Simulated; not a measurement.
# InRh: strain and displacement

```
In Rh
1.0
     3.19600    0.00000    0.00000
     0.00000    3.19600    0.00000
     0.00000    0.00000    3.19600
In Rh
1 1
Direct
  0.50000 0.50000 0.50000
  0.00000 0.00000 0.00000
```

Atom numbers follow the list: In1, Rh2.

The cell is COD entry 1539275, as deposited and not checked against the literature; nothing was relaxed.

Spin–orbit coupling is left out, though it moves levels of the heavy atoms by tenths of an eV or more.

Method: DFT, PBEsol, all-electron LAPW, scalar-relativistic.

The runs use a Γ-centred 10×10×10 k mesh, Fermi–Dirac smearing of 0.03 eV, basis error target 1 meV/atom, no spin polarisation.

The unchanged cell is at -1.07 GPa.

In a metal, stresses and small energies carry noise from the k mesh.

x, y and z are the Cartesian axes of the cell as listed; fractional coordinates follow a strain, and an engineering shear is twice the off-diagonal strain component.

(1) One change gave: energy change +5 meV/atom; stress change (xx, yy, zz, yz, xz, xy) 0.27, 0.27, 0.27, 1.84, 1.84, 1.84 GPa, compression positive. Which change was it?
A. equal xy, yz and zx engineering shear strains of -1 %
B. equal xy, yz and zx engineering shear strains of +2 %
C. equal xy, yz and zx engineering shear strains of -2 %
D. equal xy, yz and zx engineering shear strains of +1 %

Answers

(1) C. For equal xy, yz and zx engineering shear strains of -1 %: energy change +1 meV/atom; stress change (xx, yy, zz, yz, xz, xy) 0.07, 0.07, 0.07, 0.83, 0.83, 0.83 GPa, compression positive. For equal xy, yz and zx engineering shear strains of +1 %: energy change +1 meV/atom; stress change (xx, yy, zz, yz, xz, xy) 0.06, 0.06, 0.06, -0.69, -0.69, -0.69 GPa, compression positive. For equal xy, yz and zx engineering shear strains of +2 %: energy change +4 meV/atom; stress change (xx, yy, zz, yz, xz, xy) 0.23, 0.23, 0.23, -1.40, -1.40, -1.40 GPa, compression positive.

Cost: 5 timed runs behind this (inputs of 2 atoms) took 34 to 44 s of wall time each (median 36 s), on one thread of Arm Neoverse V1 or Intel Xeon Platinum 8259CL (Skylake/Cascade Lake). Launch command: `dft run input.yaml --threads 1 --pin off --max-ram 3072MiB --backend cpu --events-out ev --progress --plain --runs-dir out`. The hosts were shared, so the times are rough. The program was a development build.
